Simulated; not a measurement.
Input and command of a calculation (plane waves; scalar-relativistic PAW potentials unless the input names others):

```yaml
crystal:
  lattice:
    - [5.8735688838, 0.0, 0.0]
    - [-2.9367844419, 5.0866598643, 0.0]
    - [0.0, 0.0, 7.6653649543]
  atoms:
    - { symbol: Rb, position: [0.0, 0.0, 0.0] }
    - { symbol: Sc, position: [0.0, 0.0, 0.5] }
    - { symbol: W, position: [0.3333333333, 0.6666666667, 0.2621341456] }
    - { symbol: W, position: [0.6666666667, 0.3333333333, 0.7378658544] }
    - { symbol: O, position: [0.1651911601, 0.8348088399, 0.3363584548] }
    - { symbol: O, position: [0.8348088399, 0.1651911601, 0.6636415452] }
    - { symbol: O, position: [0.1651911601, 0.3303823202, 0.3363584548] }
    - { symbol: O, position: [0.8348088399, 0.6696176798, 0.6636415452] }
    - { symbol: O, position: [0.6696176798, 0.8348088399, 0.3363584548] }
    - { symbol: O, position: [0.3303823202, 0.1651911601, 0.6636415452] }
    - { symbol: O, position: [0.3333333333, 0.6666666667, 0.0334736903] }
    - { symbol: O, position: [0.6666666667, 0.3333333333, 0.9665263097] }
basis:
  ecutwfc: 420
kpoints:
  mp_grid: { grid: [6, 6, 4] }
hamiltonian:
  xc: pbe
  hubbard: { sites: [{ species: W, l: d, u_eff: 6.2 }] }
scf:
  occupations: { method: gaussian, width: 0.02 }
  max_iter: 75
output:
  forces: true
  eigenvalues: true
  stress: true
magnetization:
  spin_polarized: "yes please"
```

```bash
dft run input.yaml --threads 2 --pin off --max-ram 5120MiB --backend cpu --events-out ev --progress --plain --runs-dir out
```

Task: What is wrong with this input?

Result: The program refuses it, because of a value of the wrong type (magnetization.spin_polarized: not typed → "yes please"). Without that key it is accepted.

Abridged log:
```
Error: YAML parse error: error: line 34 column 19: invalid boolean (strict mode expects true/false)
  --> <input>:34:19
   |
32 |   stress: true
33 | magnetization:
34 |   spin_polarized: "yes please"
   |                   ^ invalid boolean (strict mode expects true/false)
```